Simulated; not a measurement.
# GdTe: spin spirals

Aim: the energy of flat spin spirals in GdTe along Γ to L, by the generalised Bloch theorem, without spin-orbit coupling. Methods of the runs shown: LAPW. Companion runs by PAW are cited.

Program: an electronic-structure code. Level of theory: DFT, LDA, all-electron LAPW, scalar-relativistic. These are calculated values, not measurements.

### 1 The system as given

Symmetry: Fm-3m, No. 225, cubic system. The conventional cell has a = 6.226 Å, b = 6.226 Å, c = 6.226 Å, α = 90.00°, β = 90.00°, γ = 90.00°. Gd (site symmetry m-3m) is surrounded by 6 Te at 3.11 Å. Around Te (site symmetry m-3m) lie 6 Gd at 3.11 Å.

As a file:

```cif
data_structure
_symmetry_space_group_name_H-M 'Fm-3m'
_symmetry_Int_Tables_number 225
_cell_length_a 6.2259
_cell_length_b 6.2259
_cell_length_c 6.2259
_cell_angle_alpha 90.000
_cell_angle_beta 90.000
_cell_angle_gamma 90.000
_cell_volume 241.32
loop_
_atom_site_label
_atom_site_type_symbol
_atom_site_symmetry_multiplicity
_atom_site_Wyckoff_symbol
_atom_site_fract_x
_atom_site_fract_y
_atom_site_fract_z
_atom_site_occupancy
Gd1 Gd 4 a 0.00000 0.00000 0.00000 1
Te1 Te 4 b 0.50000 0.00000 0.00000 1
```

The file gives the conventional cell by its symmetry; the runs use the cell typed in the input.

Atoms are numbered in the order of the input: Gd1, Te2.

### 2 Spiral at q = 0, LAPW

The input, input.yaml:

```yaml
crystal:
  lattice:
    - [0.0, 3.1129287316, 3.1129287316]
    - [3.1129287316, 0.0, 3.1129287316]
    - [3.1129287316, 3.1129287316, 0.0]
  atoms:
    - { symbol: Gd, position: [0.0, 0.0, 0.0], spin: 6.8, spin_axis: [1.0, 0.0, 0.0] }
    - { symbol: Te, position: [0.5, 0.5, 0.5] }
magnetization:
  noncollinear: true
  spin_spiral: { q: [0.0, 0.0, 0.0] }
kpoints:
  mp_grid: { grid: [12, 12, 12] }
scf:
  occupations: { method: fermi_dirac, width: 0.03 }
hamiltonian:
  xc: lda
  pseudopotentials: { kind: all_electron, lapw: { basis_error: 0.001 } }
output:
  eigenvalues: false
```

Started as:

```sh
$ dft run input.yaml --threads 2 --pin off --max-ram 5120MiB --backend cpu --events-out ev --progress --plain --runs-dir out
```

The program printed, cut to the lines that bear on the results:

```text
settings of this run that can trade accuracy for cost: output.eigenvalues: false. Do not mix this run's numbers with those of runs without the same settings; the input reference describes each key
LAPW: plane waves up to 7.316 Å⁻¹, error target 1.0e-3 eV per atom; small_component_spin mean_spin; Te in spheres of 1.507 Å, 24 of its electrons in bands, Dirac shells []; Gd in spheres of 1.605 Å, 34 of its electrons in bands, Dirac shells []
band count auto-derived: 72 (N_el = 58.0; filled up to band 58; 70 by the electrons, moments and atoms)
[...]
Pseudopotentials: kind: all_electron
Pseudopotential: Gd, LAPW, valence charge 34, Koelling and Harmon's equation, gaussian nucleus
Pseudopotential: Te, LAPW, valence charge 24, Koelling and Harmon's equation, gaussian nucleus
Functional definition: SPW92
[...]
Crystal: 2 atoms, lattice volume = 60.331 Å³
Basis set: ecut = 203.91673372478132 eV, 411 PW (Γ), exchange–correlation at level 2
Bands: 72, of which v1, the nominal top of the filled ones, is band 58 counted from 1 (57 counted from 0)
Symmetry: 48 space group operations
k-points: 72 of 1728
Spin spiral: q = (0, 0, 0) of the reciprocal vectors; moments are told in the frame that turns with it, a site's in that at the site
[...]
Starting moments: Σ|m| = 6.8 μB on 1 of 2 sites
[...]
SCF iter   1: F=—  HF=-491223.668525 eV  |F-HF|=—  |Δ(HF+E_count)|=         —  Δρ=2.22e-2  dr2=3.37e-1  dr2_m=6.79e-2  ethr=5.82e-4  |M|=6.04e0 ∫|m|=6.08e0 μB  β_m=0.30  ⟨swp⟩=2.6  Hψ=31725  notcnv=0
[...]
spin=Noncollinear: Kerker preconditioning applied to the charge; magnetization (m_x, m_y, m_z) channels mix plain (no charge-response kernel on spin).
[...]
the basis was enlarged: its passes take 7.9 MiB over the memory plan, 2 of 2 planned eigensolver slots
[...]
spin-set hold released at iteration 12 (site moments contracting): the magnetisation degrees of freedom join the quasi-Newton model from the next iteration; the mixer history was flushed
[...]
SCF iter  18: F=-491222.817871 eV  HF=-491222.817871 eV  |F-HF|=4.60e-8  |Δ(HF+E_count)|=   3.15e-8  Δρ=2.11e-6  dr2=8.19e-10  dr2_m=6.15e-10  ethr=4.11e-10  |M|=6.76e0 ∫|m|=6.85e0 μB  ⟨swp⟩=2.0  Hψ=16019  notcnv=0
[...]
WARN: this state was not checked for a lower one beside it: the run's test of it (scf.lower_state_search) could not run behind this SCF: none is made under non-collinear spin (noncollinear)
SCF converged after 18 iterations
Magnetization: |M| = 6.7643 μB,  M = (+6.7643, -0.0000, +0.0000) μB
Absolute magnetization: 6.8491 μB (∫|m|)
  site 0: m = (+6.7788, -0.0000, +0.0000) μB, |m| = 6.7788 μB  (R = 1.61 Å)
  site 1: m = (-0.0337, +0.0000, +0.0000) μB, |m| = 0.0337 μB  (R = 1.51 Å)
Free energy (F): -491222.817871 eV
[...]
E sigma→0 (E₀):  -491222.812623 eV
Entropy (-TS):   -0.010495 eV (-5.247 meV/atom)
Fermi energy:    14.742497 eV
[...]
settings of this run that can trade accuracy for cost: output.eigenvalues: false. Do not mix this run's numbers with those of runs without the same settings; the input reference describes each key
```

Wall time 4.4 min (2 threads of Arm Neoverse V1, shared host); peak memory 1 GiB.

Result: moment of the cell in the turning frame 6.76 μB; moments (x, y, z) Gd1 (6.78, 0.00, 0.00), Te2 (-0.03, 0.00, 0.00) μB.

### 3 Spiral at 0.833 of the way from Γ to L, LAPW

input.yaml: that of step 2 with these lines changed.

```diff
@@ -10,5 +10,5 @@
   noncollinear: true
-  spin_spiral: { q: [0.0, 0.0, 0.0] }
+  spin_spiral: { q: [0.4166666667, 0.4166666667, 0.4166666667] }
 kpoints:
-  mp_grid: { grid: [12, 12, 12] }
+  mp_grid: { grid: [12, 12, 12], shift: [0.5, 0.5, 0.5] }
 scf:
```

Started as:

```sh
$ dft run input.yaml --threads 2 --pin off --max-ram 5120MiB --backend cpu --events-out ev --progress --plain --runs-dir out
```

The program printed, cut to the lines that bear on the results:

```text
settings of this run that can trade accuracy for cost: output.eigenvalues: false. Do not mix this run's numbers with those of runs without the same settings; the input reference describes each key
LAPW: plane waves up to 7.316 Å⁻¹, error target 1.0e-3 eV per atom; small_component_spin mean_spin; Te in spheres of 1.507 Å, 24 of its electrons in bands, Dirac shells []; Gd in spheres of 1.605 Å, 34 of its electrons in bands, Dirac shells []
band count auto-derived: 72 (N_el = 58.0; filled up to band 58; 70 by the electrons, moments and atoms)
[...]
[... 4 set-up lines as earlier in the session ...]
[...]
Crystal: 2 atoms, lattice volume = 60.331 Å³
Basis set: ecut = 203.91673372478132 eV, 423 PW (Γ), exchange–correlation at level 2
[...]
SCF iter  18: F=-491222.841889 eV  HF=-491222.841889 eV  |F-HF|=2.91e-10  |Δ(HF+E_count)|=   5.82e-9  Δρ=1.63e-6  dr2=3.49e-9  dr2_m=9.41e-11  ethr=7.35e-11  |M|=6.75e0 ∫|m|=7.00e0 μB  ⟨swp⟩=2.0  Hψ=40634  notcnv=0
[...]
WARN: this state was not checked for a lower one beside it: the run's test of it (scf.lower_state_search) could not run behind this SCF: none is made under non-collinear spin (noncollinear)
SCF converged after 18 iterations
Magnetization: |M| = 6.7539 μB,  M = (+6.7539, -0.0000, +0.0000) μB
Absolute magnetization: 7.0024 μB (∫|m|)
  site 0: m = (+6.8722, -0.0000, +0.0000) μB, |m| = 6.8722 μB  (R = 1.61 Å)
  site 1: m = (-0.0067, +0.0000, +0.0000) μB, |m| = 0.0067 μB  (R = 1.51 Å)
Free energy (F): -491222.841889 eV
[...]
E sigma→0 (E₀):  -491222.837764 eV
Entropy (-TS):   -0.008251 eV (-4.126 meV/atom)
Fermi energy:    14.745615 eV
[...]
settings of this run that can trade accuracy for cost: output.eigenvalues: false. Do not mix this run's numbers with those of runs without the same settings; the input reference describes each key
```

Wall time 11 min (2 threads of Arm Neoverse V1, shared host); peak memory 1.8 GiB.

Result: moment of the cell in the turning frame 6.75 μB; moments (x, y, z) Gd1 (6.87, 0.00, 0.00) μB.

### 4 Spiral at 1 of the way from Γ to L, LAPW

input.yaml: that of step 3 with these lines changed.

```diff
@@ -10,5 +10,5 @@
   noncollinear: true
-  spin_spiral: { q: [0.4166666667, 0.4166666667, 0.4166666667] }
+  spin_spiral: { q: [0.5, 0.5, 0.5] }
 kpoints:
-  mp_grid: { grid: [12, 12, 12], shift: [0.5, 0.5, 0.5] }
+  mp_grid: { grid: [12, 12, 12] }
 scf:
```

Started as:

```sh
$ dft run input.yaml --threads 2 --pin off --max-ram 5120MiB --backend cpu --events-out ev --progress --plain --runs-dir out
```

The program printed, cut to the lines that bear on the results:

```text
settings of this run that can trade accuracy for cost: output.eigenvalues: false. Do not mix this run's numbers with those of runs without the same settings; the input reference describes each key
LAPW: plane waves up to 7.316 Å⁻¹, error target 1.0e-3 eV per atom; small_component_spin mean_spin; Te in spheres of 1.507 Å, 24 of its electrons in bands, Dirac shells []; Gd in spheres of 1.605 Å, 34 of its electrons in bands, Dirac shells []
band count auto-derived: 72 (N_el = 58.0; filled up to band 58; 70 by the electrons, moments and atoms)
[...]
[... 4 set-up lines as earlier in the session ...]
[...]
Crystal: 2 atoms, lattice volume = 60.331 Å³
Basis set: ecut = 203.91673372478132 eV, 435 PW (Γ), exchange–correlation at level 2
[...]
at 1 of the mixer's solves, the last at iteration 13, it left a direction of its history that read negative out of its fit and stepped the other way along it
[...]
WARN: this state was not checked for a lower one beside it: the run's test of it (scf.lower_state_search) could not run behind this SCF: none is made under non-collinear spin (noncollinear)
SCF converged after 17 iterations
Magnetization: |M| = 6.6897 μB,  M = (+6.6897, +0.0000, +0.0000) μB
Absolute magnetization: 7.0102 μB (∫|m|)
  site 0: m = (+6.8788, +0.0000, +0.0000) μB, |m| = 6.8788 μB  (R = 1.61 Å)
  site 1: m = (-0.0000, +0.0000, +0.0000) μB, |m| = 0.0000 μB  (R = 1.51 Å)
Free energy (F): -491222.847610 eV
[...]
E sigma→0 (E₀):  -491222.843801 eV
Entropy (-TS):   -0.007619 eV (-3.809 meV/atom)
Fermi energy:    14.736043 eV
[...]
settings of this run that can trade accuracy for cost: output.eigenvalues: false. Do not mix this run's numbers with those of runs without the same settings; the input reference describes each key
```

Wall time 12 min (2 threads of Arm Neoverse V1, shared host); peak memory 1.9 GiB.

In short: moment of the cell in the turning frame 6.69 μB; moments (x, y, z) Gd1 (6.88, 0.00, 0.00) μB.

### 5 Side by side

The PAW rows are taken from companion runs at the same settings.

Free energies are per magnetic atom (1 in the cell), from each method's spiral at q = 0. Moments are those in the frame that turns with the spiral.

| run | method | energy from the method's reference (meV/magnetic atom) | total moment (μB) | largest site moment (μB) | cycles | time |
| --- | --- | --- | --- | --- | --- | --- |
| 0 of Γ–L, q = (0.000, 0.000, 0.000) | LAPW | 0.0 | 6.76 | 6.78 | 18 | 4.4 min |
| 0.833 of Γ–L, q = (0.417, 0.417, 0.417) | LAPW | -24.0 | 6.75 | 6.87 | 18 | 11 min |
| 1 of Γ–L, q = (0.500, 0.500, 0.500) | LAPW | -29.7 | 6.69 | 6.88 | 17 | 12 min |
| 0 of Γ–L, q = (0.000, 0.000, 0.000) | PAW | 0.0 | 6.77 | 6.75 | 20 | 74 s |
| 0.167 of Γ–L, q = (0.083, 0.083, 0.083) | PAW | -2.2 | 6.78 | 6.76 | 20 | 3.3 min |
| 0.333 of Γ–L, q = (0.167, 0.167, 0.167) | PAW | -3.9 | 6.77 | 6.76 | 19 | 3.5 min |
| 0.5 of Γ–L, q = (0.250, 0.250, 0.250) | PAW | -7.3 | 6.78 | 6.78 | 19 | 3.5 min |
| 0.667 of Γ–L, q = (0.333, 0.333, 0.333) | PAW | -14.2 | 6.78 | 6.80 | 19 | 3 min |
| 0.833 of Γ–L, q = (0.417, 0.417, 0.417) | PAW | -24.4 | 6.76 | 6.82 | 19 | 3.1 min |
| 1 of Γ–L, q = (0.500, 0.500, 0.500) | PAW | -30.1 | 6.69 | 6.83 | 20 | 3.3 min |

### 6 Summary of results

| quantity | value |
| --- | --- |
| lowest of the spirals run (LAPW) | 1 of Γ–L, -29.7 meV |
| energy at 1 of Γ–L (LAPW) | -29.7 meV |
| lowest of the spirals run (PAW) | 1 of Γ–L, -30.1 meV |
| energy at 1 of Γ–L (PAW) | -30.1 meV |

In words: By LAPW a spiral at 1 of Γ–L lies 29.7 meV a magnetic atom under q = 0, so at this level and mesh the ferromagnet isn't the lowest state. No U acts on the open f shell, so these are results of the method and may differ from the real material's. Other magnetic orders may lie lower; this is the state that the run reached. The k mesh (12×12×12) wasn't tested for convergence.
